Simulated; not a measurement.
BaHg:

```
CELL_PARAMETERS angstrom
4.17876 0.00000 0.00000
0.00000 4.17876 0.00000
0.00000 0.00000 4.17876
ATOMIC_POSITIONS crystal
Hg 0.50000 0.50000 0.50000
Ba 0.00000 0.00000 0.00000
```

The cell comes from a database or a generator and needn't be the stable form of this composition.

```yaml
Program: an electronic-structure code
Task: relaxation of cell and atoms
Functional: r2SCAN
Dispersion: rVV10
Potentials_or_basis: built-in PAW
Cutoff: "500 eV (not typed: the program's choice for these potentials)"
k_mesh: 7 × 7 × 7
Occupations: fermi-dirac, width 0.05 eV
Spin: no spin polarisation
```

At the start: volume 36.48 Å³/atom.

Question: How do energy, volume and symmetry change on relaxing?

Answer: It ends after 4 steps and the volume is 35.03 Å³/atom (-4.0 %); space group Pm-3m (No. 221, to 0.05 Å).

Step by step:
```tsv
step	energy change (eV)	largest force (eV/Å)	volume (Å³)
1	0.0000	0.0000	72.97
2	-0.0093	0.0000	70.96
3	-0.0104	0.0000	70.06
4	-0.0099	0.0000	70.06
```

Final structure:
```xyz
2
Lattice="4.1225 0.0000 0.0000 0.0000 4.1225 0.0000 0.0000 0.0000 4.1225" Properties=species:S:1:pos:R:3 pbc="T T T"
Hg    2.0613    2.0613    2.0613
Ba    0.0000    0.0000    0.0000
```

Caveat: the plane-wave basis is chosen anew once the cell has moved, so the energies of steps on either side of that aren't comparable; pairwise dispersion overbinds metals, which lowers pressure and volume; the PAW data sets come from PBE, with cores solved anew for the run's functional, which leaves a small shift of forces and pressure.

Time and hardware: the run behind this (2 atoms in its input) took 17 s (wall time) on 2 threads of Arm Neoverse V1, with a peak memory of 0.57 GiB. Command: `dft run input.yaml --threads 2 --pin off --max-ram 5632MiB --backend cpu --events-out ev --progress --plain --runs-dir out`. The host was shared, so the time is rough. The program was a development build.
